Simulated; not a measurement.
WSe$_{2}$: estimating a missing relative

Theory: DFT PBEsol, scalar-relativistic, plane waves, PAW. Run with 420 eV cutoff, 12×12×2 k-mesh, Gaussian smearing of 0.02 eV, no spin polarisation.

Reference structure (relaxed):

```cif
data_structure
_symmetry_space_group_name_H-M 'P 1'
_symmetry_Int_Tables_number 1
_cell_length_a 3.2711
_cell_length_b 3.2711
_cell_length_c 13.2237
_cell_angle_alpha 90.000
_cell_angle_beta 90.000
_cell_angle_gamma 120.000
_cell_volume 122.54
loop_
_atom_site_label
_atom_site_type_symbol
_atom_site_fract_x
_atom_site_fract_y
_atom_site_fract_z
_atom_site_occupancy
W1 W 0.66667 0.33333 0.75000 1
W2 W 0.33333 0.66667 0.25000 1
Se1 Se 0.33333 0.66667 0.87661 1
Se2 Se 0.66667 0.33333 0.37661 1
Se3 Se 0.33333 0.66667 0.62339 1
Se4 Se 0.66667 0.33333 0.12339 1
```

The W site (2 of 6 atoms in the primitive cell) was filled with other elements, and cell and atoms were relaxed; all kept the space group, which the relaxation cannot lower (axis ratios that it leaves free still change). L is the cube root of the primitive cell's volume, r the tabulated covalent radius (Cordero; sp³ for C, low spin for Mn, Fe and Co). The settings named are the parent's; mesh and smearing follow each cell, and collinear spin was used with V only.

Spin-orbit coupling is left out, which matters for the bands and energies of heavy elements.

```csv
element,r (Å),V (Å³/atom),L (Å),gap (eV),ΔH_f (eV/atom)
V,1.53,19.48,4.890,metal,-0.729
W,1.62,20.42,4.967,1.02,-0.595
Ta,1.70,21.95,5.088,metal,-0.835
```

Energies of formation count from the elements' standard states in the same functional (gases as molecules, bromine and mercury as crystals, carbon as graphite, phosphorus as black phosphorus), at zero temperature and without zero-point motion.

Gaps are Kohn–Sham gaps over the whole zone.

Q: Estimate the volume per atom with Mo (r = 1.54 Å) from a straight line of L against r. How good is the estimate?

A: Least squares gives L = 3.109 + 1.158 r (Å), with an rms miss of 0.013 Å, so L = 4.893 Å and V = L³/6 = 19.52 Å³/atom. The calculation gives 20.24 Å³/atom: the estimate is off by -3.6 % (0.060 Å in L), more than the line's rms miss. One radius scale is a crude guide here: covalent radii are averages over molecular and coordination compounds and ignore charge transfer, moments and the kind of bonding, which can differ among these elements. Mo shares its group with W, so it has as many valence electrons, though the shells beneath differ.

Q: And its gap and formation energy?

A: MoSe2 is gapped by 0.88 eV, with ΔH_f = -0.718 eV/atom, within the range of this series. A negative value alone doesn't make it stable against other structures or compounds.

Cost: 14 of the runs behind this took 0.53 s to 2 min of wall time each (median 13 s), on 1 to 8 threads of various Arm Neoverse and Intel Xeon processors (where recorded). Launch command of the longest: `dft run input.yaml --threads 1 --pin off --max-ram 2560MiB --backend cpu --events-out ev --progress --plain --runs-dir out`. Some hosts were shared with other jobs. The program was a development build.
